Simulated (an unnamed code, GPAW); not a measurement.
# Mo$_{2}$SeS$_{3}$ with GLLB-SC from a Python script

These are simulated results from GPAW 26.7.0, not measurements. The cell began as a database structure and was relaxed with r2SCAN+rVV10 in plane waves (unnamed code). It may be hypothetical. All runs are without spin polarisation.

Space group P3m1 (No. 156), trigonal; a = 3.205 Å, c = 12.596 Å in the conventional setting, 18.67 Å³ an atom. Mo is surrounded by 6 S at 2.41 Å; Mo is surrounded by 3 S at 2.40 Å and 3 Se at 2.52 Å; Se is surrounded by 3 Mo at 2.52 Å; S is surrounded by 3 Mo at 2.41 Å; S is surrounded by 3 Mo at 2.40 Å.

GLLB-SC is a model potential. Its fundamental gap is the Kohn-Sham gap plus a derivative discontinuity, which the script evaluates at the band edges among the listed k points. Its total energy isn't variational and serves nothing here.

The script, run.py:

```python
import json
from ase import Atoms
from gpaw import GPAW, PW, FermiDirac

atoms = Atoms(['Mo', 'Mo', 'Se', 'S', 'S', 'S'],
              cell=[[3.20482488, 0.0, 0.0], [-1.60241244, 2.77545976, 0.0], [0.0, 0.0, 12.5960886]],
              scaled_positions=[[0.333333333, 0.666666667, 0.747253268], [0.0, 0.0, 0.257317713], [0.333333333, 0.666666667, 0.122057523], [0.0, 0.0, 0.869916905], [0.0, 0.0, 0.624468511], [0.333333333, 0.666666667, 0.37898607]],
              pbc=True)
calc = GPAW(mode=PW(400), xc='GLLBSC', kpts={'size': (6, 6, 2), 'gamma': True},
            occupations=FermiDirac(0.02), maxiter=100, legacy_gpaw=True, txt='gpaw.txt')
atoms.calc = calc
res = {'energy': atoms.get_potential_energy(force_consistent=True)}
res['electrons'] = calc.get_number_of_electrons()
res['k'] = calc.get_ibz_k_points().tolist()
res['levels'] = [calc.get_eigenvalues(kpt=i).tolist() for i in range(len(res['k']))]
points = [[0.0, 0.0, 0.0], [0.5, 0.0, 0.0], [0.333333, 0.333333, 0.0], [0.0, 0.0, 0.5], [0.5, 0.0, 0.5], [0.333333, 0.333333, 0.5]]
bands = calc.fixed_density(kpts=points, symmetry='off', nbands=round(res['electrons']) // 2 + 6, convergence={'bands': -2}, txt='bands.txt')
res['points'] = [bands.get_eigenvalues(kpt=i).tolist() for i in range(len(points))]
homo, lumo = bands.get_homo_lumo()
potential = calc.hamiltonian.xc.response.calculate_discontinuity_potential(homo, lumo)
res['discontinuity'] = bands.hamiltonian.xc.response.calculate_discontinuity(potential)
json.dump(res, open('results.json', 'w'))
print('free energy (eV):', round(res['energy'], 5))
```

Command: `python run.py`.

The log gpaw.txt, trimmed of paths, versions and times, then the last line on the terminal. An iter line gives the energy in eV and the logarithms of the changes of orbitals (plane waves alone) and density (c: converged):

```
___ ___ ___ _ _ _
 |   |   |_  | | | |

 | | | | | . | | | |

 |__ |  _|___|_____|  26.7.0
 |___|_|

Input parameters:
  kpts: {gamma: True,
         size: (6, 6, 2)}
  maxiter: 100
  mode: {ecut: 400.0,
         name: pw}
  occupations: {fixmagmom: False,
                name: fermi-dirac,
                width: 0.02}
  xc: GLLBSC

System changes: positions, numbers, cell, pbc, initial_charges, initial_magmoms

Initialize ...

species:
  Mo:
    name:    Molybdenum
    Z:       42.0
    valence: 14
    core:    28
    charge:  0.0  # [|e|]
    compensation charges:
      type: gauss
      rc: 0.38  # [Å]
      lmax: 2
    cutoffs:
      filter: 2.16  # [Å]
      core: 1.42  # [Å]
    projectors
    | kind |    occ | energy [eV] | rcut [Å] |

    |------|--------|-------------|----------|

    |   4s |  2.000 |     -65.802 |    1.238 |

    |   5s |  1.000 |      -6.523 |    1.238 |

    |   4p |  6.000 |     -40.247 |    1.296 |

    |   5p |  0.000 |      -2.799 |    1.296 |

    |   4d |  5.000 |      -6.061 |    1.296 |

    |    d |        |      21.151 |    1.296 |

    Using partial waves for Mo as LCAO basis

  Se:
    name:    Selenium
    Z:       34.0
    valence: 6
    core:    28
    charge:  0.0  # [|e|]
    compensation charges:
      type: gauss
      rc: 0.27  # [Å]
      lmax: 2
    cutoffs:
      filter: 1.77  # [Å]
      core: 2.61  # [Å]
    projectors
    | kind |    occ | energy [eV] | rcut [Å] |

    |------|--------|-------------|----------|

    |   4s |  2.000 |     -19.929 |    0.847 |

    |   4p |  4.000 |      -9.440 |    1.005 |

    |    s |        |       7.282 |    0.847 |

    |    p |        |      17.771 |    1.005 |

    |    d |        |       0.000 |    0.847 |

    Using partial waves for Se as LCAO basis

  S:
    name:    Sulfur
    Z:       16.0
    valence: 6
    core:    10
    charge:  0.0  # [|e|]
    compensation charges:
      type: gauss
      rc: 0.24  # [Å]
      lmax: 2
    cutoffs:
      filter: 1.77  # [Å]
      core: 1.66  # [Å]
    projectors
    | kind |    occ | energy [eV] | rcut [Å] |

    |------|--------|-------------|----------|

    |   3s |  2.000 |     -20.260 |    0.974 |

    |   3p |  4.000 |     -10.120 |    0.979 |

    |    s |        |       6.952 |    0.974 |

    |    p |        |      17.091 |    0.979 |

    |    d |        |       0.000 |    0.900 |

    Using partial waves for S as LCAO basis

Reference energy: -318725.150645  # eV

Spin-paired calculation

Convergence criteria:
 Maximum [total energy] change in last 3 cyles: 0.0005 eV / valence electron
 Maximum integral of absolute [dens]ity change: 0.0001 electrons / valence electron
 Maximum integral of absolute [eigenst]ate change: 4e-08 eV^2 / valence electron
 Maximum number of scf [iter]ations: 100
 (Square brackets indicate name in SCF output, whereas a 'c' in
 the SCF output indicates the quantity has converged.)

Symmetries present (total): 6

  ( 1  1  0)  ( 1  0  0)  ( 0  1  0)  ( 0 -1  0)  (-1  0  0)  (-1 -1  0)
  ( 0 -1  0)  ( 0  1  0)  (-1 -1  0)  (-1  0  0)  ( 1  1  0)  ( 1  0  0)
  ( 0  0  1)  ( 0  0  1)  ( 0  0  1)  ( 0  0  1)  ( 0  0  1)  ( 0  0  1)

72 k-points: 6 x 6 x 2 Monkhorst-Pack grid + [1/12,1/12,1/4]
14 k-points in the irreducible part of the Brillouin zone
       k-points in crystal coordinates                weights
   0:     0.00000000    0.00000000    0.00000000          1/72
   1:     0.00000000    0.00000000    0.50000000          1/72
   2:     0.16666667    0.00000000    0.00000000          6/72
   3:     0.16666667    0.00000000    0.50000000          6/72
   4:     0.33333333   -0.16666667    0.00000000          6/72
   5:     0.33333333   -0.16666667    0.50000000          6/72
   6:     0.33333333    0.00000000    0.00000000          6/72
   7:     0.33333333    0.00000000    0.50000000          6/72
   8:     0.33333333    0.33333333    0.00000000          2/72
   9:     0.33333333    0.33333333    0.50000000          2/72
          ...
  13:     0.50000000    0.50000000    0.50000000          3/72

Wave functions: Plane wave expansion
  Cutoff energy: 400.000 eV
  Number of coefficients (min, max): 2010, 2052
  Pulay-stress correction: 0.000000 eV/Ang^3 (de/decut=0.000000)
  Using FFTW library
  ScaLapack parameters: grid=1x1, blocksize=None
  Wavefunction extrapolation:
    Improved wavefunction reuse through dual PAW basis

Occupation numbers: Fermi-Dirac:
  width: 0.0200  # eV

Eigensolver
   Davidson(niter=2)

Densities:
  Coarse grid: 15*15*60 grid
  Fine grid: 30*30*120 grid
  Total Charge: 0.000000

Density mixing:
  Method: separate
  Backend: msr1
  Linear mixing parameter: 0.05
  old densities: 10
  Width of damping distribution: 1.1
  Damping of long wavelength oscillations: 20

Hamiltonian:
  XC and Coulomb potentials evaluated on a 30*30*120 grid
  Using the GLLBSC Exchange-Correlation functional
  External potential:
    NoExternalPotential

XC parameters: GLLBSC functional being used consists of
  -----------------------------------------------------------------------
  | Weight | Module     | Description                                   |

  -----------------------------------------------------------------------
  |  1.000 | SCREENING  | GGA_X_PBE_SOL with 2 nearest neighbor stencil |

  |  1.000 | RESPONSE   | eps=0.0500 eV                                 |

  |  1.000 | XC         | GGA_C_PBE_SOL with 2 nearest neighbor stencil |

  -----------------------------------------------------------------------

Total number of cores used: 1

Number of atoms: 6
Number of atomic orbitals: 42
Number of bands in calculation: 36
Number of valence electrons: 52
Bands to converge: occupied

... initialized

Initializing position-dependent things.

Density initialized from atomic densities
Creating initial wave functions:
  36 bands from LCAO basis set
Positions:
   0 Mo    -0.000000    1.850307    9.412468    ( 0.0000,  0.0000,  0.0000)
   1 Mo     0.000000    0.000000    3.241197    ( 0.0000,  0.0000,  0.0000)
   2 Se    -0.000000    1.850307    1.537447    ( 0.0000,  0.0000,  0.0000)
   3 S      0.000000    0.000000   10.957550    ( 0.0000,  0.0000,  0.0000)
   4 S      0.000000    0.000000    7.865861    ( 0.0000,  0.0000,  0.0000)
   5 S     -0.000000    1.850307    4.773742    ( 0.0000,  0.0000,  0.0000)

Unit cell:
           periodic     x           y           z      points  spacing
  1. axis:    yes    3.204825    0.000000    0.000000    15     0.1850
  2. axis:    yes   -1.602412    2.775460    0.000000    15     0.1850
  3. axis:    yes    0.000000    0.000000   12.596089    60     0.2099

  Lengths:   3.204825   3.204825  12.596089
  Angles:   90.000000  90.000000 120.000000

Effective grid spacing dv^(1/3) = 0.2025

iter:   1   -53.251251
iter:   2   -50.779180   -0.32  -1.12
iter:   3   -48.373230   -0.90  -1.14
iter:   4   -48.118464   -1.32  -1.49
iter:   5   -47.932659   -1.51  -1.53
iter:   6   -47.487178   -1.61  -1.59
iter:   7   -47.181572   -2.04  -1.81
iter:   8   -47.157348   -2.88  -2.32
iter:   9   -47.150970   -3.31  -2.41
iter:  10   -47.137790c  -4.15  -2.59
iter:  11   -47.132580c  -4.85  -2.98
iter:  12   -47.128877c  -5.04  -3.21
iter:  13   -47.130585c  -5.96  -3.61
iter:  14   -47.130161c  -6.31  -3.89
iter:  15   -47.130293c  -6.75  -4.13c
iter:  16   -47.130204c  -7.51c -4.55c

Converged after 16 iterations.

Energy contributions relative to reference atoms: (reference = -318725.150645)

Kinetic:        +87.548456
Potential:      -94.784313
External:        +0.000000
XC:             -39.597531
Entropy (-ST):   -0.000000
Local:           -0.296817
SIC:             +0.000000
--------------------------
Free energy:    -47.130204
Extrapolated:   -47.130204

GLLBSC response reference energy: 7.18380 eV (from HOMO)

Showing only first 2 kpts
 Kpt  Band  Eigenvalues  Occupancy
  0    24      6.23951    2.00000
  0    25      7.18354    2.00000
  0    26      9.23749    0.00000
  0    27      9.23749    0.00000

  1    24      6.78710    2.00000
  1    25      7.05030    2.00000
  1    26      9.23584    0.00000
  1    27      9.23584    0.00000

Fermi level: 7.58469

Gap: 0.815 eV
Transition (v -> c):
  (s=0, k=0, n=25, [0.00, 0.00, 0.00]) -> (s=0, k=8, n=26, [0.33, 0.33, 0.00])
Direct/indirect transitions are different
Direct gap: 1.216 eV
Transition at: (s=0, k=8, n=25, [0.33, 0.33, 0.00])

free energy (eV): -47.1302
```

The gap in the log is over the mesh alone; results.json adds the listed points. GLLB-SC gives a gap of 1.10 eV (0.815 eV Kohn-Sham over the listed points plus 0.282 eV discontinuity). On the same cell, plane-wave PBE (unnamed code, 12×12×2 k points and the special points) gives a gap of 0.75 eV and r2SCAN a gap of 0.81 eV; on shared hosts these took about 20 and 48 core-seconds on the 6-atom cell. Semilocal gaps usually lie below measured ones.

Spin-orbit coupling is left out.
